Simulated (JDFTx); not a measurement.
**SnAs under changes of volume**

One of the cells (22.918 Å³/atom); the others are scaled copies at fixed shape and fractional positions:

```
Sn As
1.0
     0.00000    2.84050    2.84050
     2.84050    0.00000    2.84050
     2.84050    2.84050    0.00000
Sn As
1 1
Direct
  0.00000 0.00000 0.00000
  0.50000 0.50000 0.50000
```

- Program: JDFTx 1.7.0 (patched build)
- Functional: PBE
- Potentials or basis: PseudoDojo-SR-PBE-0.5-standard
- Cutoff: 1143 eV
- Density cutoff: 4572 eV
- k mesh: 8 × 8 × 8
- Occupations: fermi-dirac, width 0.05 eV
- Spin: no spin polarisation

```tsv
volume (Å³/atom)	energy over the lowest point (meV/atom)	pressure (GPa)
21.543	89.99	10.9
22.002	61.97	8.7
22.460	?	?
22.918	23.32	5.0
23.377	11.34	3.4
23.835	3.69	1.9
24.294	0.00	0.6
```

Q: What does the run at 22.460 Å³/atom give?

A: Energy over the lowest point 40.00 meV/atom; pressure 6.7 GPa.

Worked out: A Birch-Murnaghan fit of order 3 (a polynomial in V^(-2/3)) to the other rows has its minimum at 24.55 Å³/atom, just outside them, with B0 = V·E''(V) = 62 GPa and B' = 4.5. It gives 39.99 meV/atom at 22.460 Å³/atom, against the run's 40.00, and -dE/dV = 6.7 GPa, against 6.7.

Energies are extrapolated to zero smearing.

Cost: 7 timed runs behind this (PBE equation of state; inputs of 2 atoms) took 1.9 min of wall time each, on one thread of Arm Neoverse V1. Launch command: `jdftx -c 1 -i SnAs.in -o SnAs.out`. The hosts were shared with other jobs, which can slow a run.
